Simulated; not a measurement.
Geometry optimisation: input, command and trajectory.

```yaml
crystal:
  lattice:
    - [0.0, 7.3101835184, 0.0]
    - [6.3308046332, 3.6550917592, 0.0]
    - [0.0, 2.4367278394, -6.9088127717]
  atoms:
    - { symbol: In, position: [0.6246714837, 0.0, 0.1259855489] }
    - { symbol: In, position: [0.958004817, 0.3333333333, 0.1259855489] }
    - { symbol: In, position: [0.2913381504, 0.6666666667, 0.1259855489] }
    - { symbol: Ga, position: [0.1249081197, 0.0, 0.6252756408] }
    - { symbol: Ga, position: [0.4582414531, 0.3333333333, 0.6252756408] }
    - { symbol: Tl, position: [0.7915747864, 0.6666666667, 0.6252756408] }
    - { symbol: As, position: [0.0029487811, 0.0, 0.9911536566] }
    - { symbol: As, position: [0.3362821145, 0.3333333333, 0.9911536566] }
    - { symbol: As, position: [0.6696154478, 0.6666666667, 0.9911536566] }
    - { symbol: As, position: [0.4974726154, 0.0, 0.5075821537] }
    - { symbol: As, position: [0.8308059488, 0.3333333333, 0.5075821537] }
    - { symbol: As, position: [0.1641392821, 0.6666666667, 0.5075821537] }
basis:
  ecutwfc: 420
kpoints:
  mp_grid: { grid: [6, 6, 6] }
hamiltonian:
  xc: pbesol
scf:
  occupations: { method: gaussian, width: 0.1 }
output:
  forces: true
  stress: true
  eigenvalues: true
relax:
  adjacent_minimum: "off"
  f_tol: 0.015
  max_steps: 60
  cell: { stress_tol: 0.15 }
```

```bash
dft run input.yaml --threads 2 --pin off --max-ram 5120MiB --backend cpu --events-out ev --progress --plain --runs-dir out
```

The calculation used DFT PBEsol, scalar-relativistic, plane waves, PAW.

Of 5 frames 4 are shown, positions in Å and forces in eV/Å; the SCF threshold varies from step to step. Steps run on the plane waves of an earlier cell, with a Pulay correction in the pressure. The basis is chosen afresh for the last frame, the zero of the energies, and at times for earlier ones too; energy and pressure step there, also at an unchanged geometry.

```xyz
12
Lattice="0.0000 7.3102 0.0000 6.3308 3.6551 0.0000 0.0000 2.4367 -6.9088" Properties=species:S:1:pos:R:3:forces:R:3 pbc="T T T" step=1 free_energy_over_end_meV_per_atom=35.35 pressure_GPa=0.38
In    0.0000    4.8735   -0.8704    0.0081   -0.0222    0.0058
In    2.1103    8.5285   -0.8704   -0.0081   -0.0222    0.0058
In    4.2205    4.8735   -0.8704    0.0000    0.0446    0.0013
Ga    0.0000    2.4367   -4.3199   -0.0012   -0.0047   -0.0205
Ga    2.1103    6.0918   -4.3199    0.0012   -0.0047   -0.0205
Tl    4.2205    9.7469   -4.3199    0.0000    0.0073    0.2184
As    0.0000    2.4367   -6.8477   -0.0032    0.0000    0.4567
As    2.1103    6.0918   -6.8477    0.0032    0.0000    0.4567
As    4.2205    9.7469   -6.8477    0.0000    0.0009   -1.2498
As    0.0000    4.8735   -3.5068    1.2258   -0.6990    0.0460
As    2.1103    8.5285   -3.5068   -1.2258   -0.6990    0.0460
As    4.2205    4.8735   -3.5068    0.0000    1.3992    0.0541
12
Lattice="0.0000 7.3330 -0.0001 6.3506 3.6665 0.0000 0.0000 2.4444 -6.9171" Properties=species:S:1:pos:R:3:forces:R:3 pbc="T T T" step=2 free_energy_over_end_meV_per_atom=2.02 pressure_GPa=-0.57
In    0.0553    4.8945   -0.8693    0.0186    0.0105    0.0228
In    2.0615    8.5610   -0.8694   -0.0186    0.0105    0.0228
In    4.2337    4.8774   -0.8682    0.0000   -0.0441   -0.0020
Ga   -0.0045    2.4444   -4.3242    0.0055   -0.0381    0.0332
Ga    2.1214    6.1110   -4.3243   -0.0055   -0.0381    0.0332
Tl    4.2337    9.7769   -4.3183    0.0000    0.0494   -0.0532
As   -0.0157    2.4358   -6.7916   -0.0221    0.0027   -0.0351
As    2.1326    6.1023   -6.7916    0.0221    0.0027   -0.0351
As    4.2337    9.7952   -7.0231    0.0000    0.0315    0.2788
As    0.1724    4.7938   -3.5050   -0.1201    0.1401   -0.1044
As    1.9444    8.4603   -3.5051    0.1201    0.1401   -0.1044
As    4.2337    5.0785   -3.5011    0.0000   -0.2671   -0.0564
12
Lattice="0.0000 7.3086 -0.0010 6.3334 3.6543 -0.0005 0.0000 2.4371 -6.8945" Properties=species:S:1:pos:R:3:forces:R:3 pbc="T T T" step=3 free_energy_over_end_meV_per_atom=0.11 pressure_GPa=-0.07
In    0.0548    4.8782   -0.8683    0.0004   -0.0081   -0.0078
In    2.0563    8.5324   -0.8688   -0.0004   -0.0081   -0.0078
In    4.2223    4.8638   -0.8652    0.0000    0.0268    0.0047
Ga   -0.0096    2.4345   -4.3087   -0.0073   -0.0038   -0.0013
Ga    2.1208    6.0888   -4.3092    0.0073   -0.0038   -0.0013
Tl    4.2223    9.7430   -4.2991    0.0000    0.0049   -0.0240
As   -0.0195    2.4291   -6.7743    0.0089    0.0045    0.0112
As    2.1306    6.0834   -6.7748   -0.0089    0.0045    0.0112
As    4.2223    9.7696   -6.9714    0.0000   -0.0144    0.0628
As    0.1602    4.7919   -3.5062   -0.0640    0.0276   -0.0111
As    1.9509    8.4462   -3.5067    0.0640    0.0276   -0.0111
As    4.2223    5.0311   -3.4925    0.0000   -0.0576   -0.0254
12
Lattice="0.0000 7.3055 0.0005 6.3263 3.6528 0.0002 0.0000 2.4348 -6.8949" Properties=species:S:1:pos:R:3:forces:R:3 pbc="T T T" step=5 free_energy_over_end_meV_per_atom=0.00 pressure_GPa=0.01
In    0.0530    4.8762   -0.8692    0.0029    0.0040   -0.0038
In    2.0558    8.5290   -0.8689   -0.0029    0.0040   -0.0038
In    4.2176    4.8651   -0.8638    0.0000   -0.0069    0.0017
Ga   -0.0087    2.4308   -4.3070    0.0032   -0.0028    0.0014
Ga    2.1175    6.0836   -4.3068   -0.0032   -0.0028    0.0014
Tl    4.2176    9.7410   -4.3040    0.0000   -0.0034    0.0054
As   -0.0178    2.4273   -6.7727   -0.0020   -0.0016    0.0000
As    2.1266    6.0801   -6.7725    0.0020   -0.0016    0.0000
As    4.2176    9.7634   -6.9641    0.0000    0.0028   -0.0035
As    0.1474    4.7923   -3.5074    0.0107    0.0017    0.0010
As    1.9613    8.4451   -3.5072   -0.0107    0.0017    0.0010
As    4.2176    5.0185   -3.4936    0.0000    0.0049   -0.0009
```

Time: 13 min on 2 threads of Arm Neoverse V1 (shared host), peak memory 1.8 GiB.

Spin–orbit coupling is left out, which can shift energies with elements as heavy as these.